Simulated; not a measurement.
A 3-atom cell of Li2Se started from a crystallographic database, relaxed with r2SCAN in a PAW code. It is cubic, Fm-3m (No. 225); a = 5.987 Å in the conventional setting, 17.88 Å³ an atom. Around Li lie 4 Se at 2.59 Å; around Se lie 8 Li at 2.59 Å.

The axes x, y and z are those of this cell:
```xyz
3
Lattice="0.0000 2.9935 2.9935 2.9935 0.0000 2.9935 2.9935 2.9935 0.0000" Properties=species:S:1:pos:R:3 pbc="T T T"
Li    1.4967    1.4967    1.4967
Li    4.4902    4.4902    4.4902
Se    0.0000    0.0000    0.0000
```

Unstrained: The PBE gap is indirect, 2.974 eV (Γ to X), below the direct gap of 3.419 eV at Γ. With r2SCAN the valence top lies at Γ and the conduction bottom at X, 3.478 eV higher; the smallest vertical gap, at Γ, is 4.097 eV. With HSE06 the valence top lies at Γ and the conduction bottom at X, 3.816 eV higher; the smallest vertical gap, at Γ, is 4.383 eV. Meshes: PBE 8×8×8, r2SCAN 8×8×8, HSE06 6×6×6. Strains are changes of length per length. After each strain the atoms were relaxed again with r2SCAN within the symmetry that the strain leaves, so tilts or polar shifts that break it weren't tested; points keep the names that they have in the unstrained zone. The values are computed, spin-unpolarised, and not measurements.

(1) Apply isotropic -1.17 % on every length. How far does the gap move, against the unstrained cell?

(2) Estimate what uniaxial -2.74 % along z, other directions held does to the gap.

(3) Apply biaxial -2.37 % in x and y, z held. How far does the gap move, against the unstrained cell?

(4) Apply epitaxial +5.16 % in the xy plane, free normal strain -2.35 %. How far does the gap move, against the unstrained cell?

(5) Order the strained cells by their HSE06 gap, smallest first.
A. epitaxial +5.16 % in the xy plane
B. biaxial -2.37 % in x and y, z held
C. uniaxial -2.74 % along z, other directions held
D. isotropic -1.17 % on every length

Answers

(1) PBE: the gap goes from 2.974 to 2.943 eV (-0.031 eV). r2SCAN: the gap goes from 3.478 to 3.450 eV (-0.028 eV). HSE06: the gap goes from 3.816 to 3.787 eV (-0.029 eV). The r2SCAN energy rises by 2.4 meV an atom.

(2) PBE: the gap goes from 2.974 to 2.820 eV (-0.154 eV); the X points, equivalent before, split by 107 meV, and the conduction bottom lies at those like (1/2, 1/2, 0); with r2SCAN the top three valence levels at Γ, degenerate before, become 1+2 from the top over 91 meV. r2SCAN: the gap goes from 3.478 to 3.322 eV (-0.156 eV); the X points, equivalent before, split by 112 meV, and the conduction bottom lies at those like (1/2, 1/2, 0). HSE06: the gap goes from 3.816 to 3.660 eV (-0.156 eV); the X points, equivalent before, split by 110 meV, and the conduction bottom lies at those like (1/2, 1/2, 0). The r2SCAN energy rises by 2.9 meV an atom.

(3) PBE: the gap goes from 2.974 to 2.870 eV (-0.104 eV); with r2SCAN the top three valence levels at Γ, degenerate before, become 2+1 from the top over 88 meV. r2SCAN: the gap goes from 3.478 to 3.376 eV (-0.102 eV). HSE06: the gap goes from 3.816 to 3.712 eV (-0.104 eV). The r2SCAN energy rises by 5.6 meV an atom.

(4) PBE: the gap goes from 2.974 to 2.738 eV (-0.236 eV); the X points, equivalent before, split by 234 meV, and the conduction bottom lies at those like (1/2, 1/2, 0); with r2SCAN the top three valence levels at Γ, degenerate before, become 1+2 from the top over 206 meV. r2SCAN: the gap goes from 3.478 to 3.230 eV (-0.248 eV); the X points, equivalent before, split by 246 meV, and the conduction bottom lies at those like (1/2, 1/2, 0). HSE06: the gap goes from 3.816 to 3.569 eV (-0.247 eV); the X points, equivalent before, split by 240 meV, and the conduction bottom lies at those like (1/2, 1/2, 0). The r2SCAN energy rises by 22.1 meV an atom.

(5) A (3.57 eV), C (3.66 eV), B (3.71 eV), D (3.79 eV).

The runs are scalar-relativistic, without spin-orbit coupling.

The meshes of the hybrids are coarse, so their gaps aren't converged to the digits shown.

The splittings at Γ are without spin-orbit coupling, which regroups them where it is of like size or larger.

Wall times with 3 atoms in the input: PBE single point (5 runs), 0.63 to 0.93 s each; r2SCAN single point (5 runs), 1.3 to 2.4 s each; HSE06 single point (5 runs), 29 to 33 s each. They ran on 4 threads of Arm Neoverse V2. Launch command: `dft run input.yaml --threads 4 --pin off --max-ram 5529MiB --backend cpu --events-out ev --progress --plain --runs-dir out`. Each time covers all that its run computed. The hosts were shared, so the times are rough. The program was a development build.
